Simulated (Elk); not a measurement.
The system is CaSe.

```
Se Ca
1.0
     0.00000    2.95600    2.95600
     2.95600    0.00000    2.95600
     2.95600    2.95600    0.00000
Se Ca
1 1
Cartesian
  2.9560 2.9560 2.9560
  0.0000 0.0000 0.0000
```

Base run:

* Program: Elk 11.2.3 (patched build)
* Functional: LDA
* Potentials or basis: APW+lo
* rgkmax: 8
* k mesh: 8 × 8 × 8
* Occupations: fermi-dirac, width 0.05 eV
* Spin: no spin polarisation

Its results: band gap on the k mesh 1.88 eV, indirect (least direct gap 2.82 eV).

**Question.** The run is repeated on the same cell with these changes: functional from LDA to TB-mBJ. What comes out?

**Answer.** Band gap on the k mesh 2.82 eV, indirect (least direct gap 3.67 eV).

Caveats: this is a model potential without an energy functional, so only levels have meaning (some runs).

Time and hardware: of two timed runs behind this (inputs of 2 atoms), the shorter needed 7 s of wall time and the longer 31 s, on 4 threads of AMD EPYC 7R43 (Zen 3). The hosts were shared, so the times are rough.
